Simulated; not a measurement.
Computed properties of YbSi2

```
CELL_PARAMETERS angstrom
3.76190 0.00000 0.00000
-1.88095 3.25790 0.00000
0.00000 0.00000 4.09200
ATOMIC_POSITIONS crystal
Yb 0.00000 0.00000 0.00000
Si 0.33333 0.66667 0.50000
Si 0.66667 0.33333 0.50000
```

Atom numbers follow the list: Yb1, Si2, Si3.

The geometry is COD entry 1541295, unchecked; take it as a test cell.

Where the f shell is localised, expect the real compound to differ from this run without U.

Spin–orbit coupling is left out, though it moves levels of the heavy atoms by tenths of an eV or more.

The calculation used DFT, PBE, all-electron LAPW, scalar-relativistic.

The runs use a Γ-centred 13×13×10 k mesh, Fermi–Dirac smearing of 0.03 eV, basis error target 1 meV/atom, no spin polarisation.

```json
{
 "Pressure at this cell": "16.01 GPa",
 "Band gap": "none: bands cross the Fermi level, a metal",
 "Stress xx, yy, zz (compression positive)": "23.61, 23.61, 0.80 GPa",
 "Density of states at the Fermi level (0.2 eV bin)": "0.99 states/eV per cell",
 "Löwdin charges (with 0.14 e of the cell spilling out of the atomic basis, so their sizes and signs hang on that basis)": "Yb1 -0.26, Si2 0.20 e",
 "Volume per atom": "112.8 bohr³"
}
```

Timing: the run behind this (3 atoms in its input) took 62 s on one thread (processor not recorded). The program was a development build.
